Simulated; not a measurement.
**Sn on a Zr site in ZrO2**

All numbers are calculated (PBE, no spin polarisation, no spin-orbit coupling; PAW set soft_2, 420 eV, k-mesh 2×2×2 shifted by half a step), not measured.

The relaxed host crystal (Kohn–Sham gap 3.65 eV):

```
Zr O
1.0
     5.18957    0.00000   -0.01199
     0.00000    5.24208    0.00000
    -0.89213    0.00000    5.30374
Zr O
4 8
Direct
  0.72423 0.95621 0.78997
  0.72423 0.54379 0.28997
  0.27577 0.45621 0.71003
  0.27577 0.04379 0.21003
  0.06498 0.17365 0.85000
  0.06498 0.32635 0.35000
  0.54902 0.25675 0.02447
  0.45098 0.75675 0.47553
  0.54902 0.24325 0.52447
  0.45098 0.74325 0.97553
  0.93502 0.67365 0.65000
  0.93502 0.82635 0.15000
```

Supercell of 24 atoms, rows of the matrix [[-1,0,-1],[1,1,0],[1,-1,0]] times the cell vectors; Sn on a Zr site at (0.724, 0.956, 0.790) in fractions of the cell above. Atoms are relaxed at the host's cell. The cell loses 1 of its 8 Zr, so this is a heavily doped crystal.

Distances from the Sn atom (Å), by shell of the perfect crystal:

```
shell      perfect crystal    relaxed, charge 0
  2 O  2.07 (2.06 to 2.08)  2.07 (2.06 to 2.08)
  3 O                 2.17  2.14 (2.12 to 2.15)
  2 O  2.28 (2.27 to 2.30)  2.34 (2.25 to 2.42)
```

```csv
charge,gap of the cell on the mesh (eV),carriers
0,3.43,none in the bands
```

On this mesh the host's own supercell has a gap of 3.85 eV.

Formation energy of the neutral defect: 5.90 eV, taking atoms from and to the elements' standard states (no corrections for gases), so it belongs to those chemical potentials alone.

Caveats: semilocal functionals make gaps too small, which shifts levels too; small supercell, so energies and levels can be off by tenths of an eV; only one start was made, so other minima are possible.

Run times: 4 of the runs behind this (inputs of 12 to 24 atoms) needed 1.1 to 20 s of wall time each, on 8 threads of Arm Neoverse V2. For example: PBE single point (24 atoms), 1.1 s; PBE relaxation (24 atoms), 19 s; PBE cell relaxation (12 atoms), 20 s. Launch command: `dft run input.yaml --threads 8 --pin off --max-ram 16384MiB --backend cpu --events-out ev --progress --plain --runs-dir out`. Each time covers all that its run computed. The machines were shared with other jobs. The program was a development build.
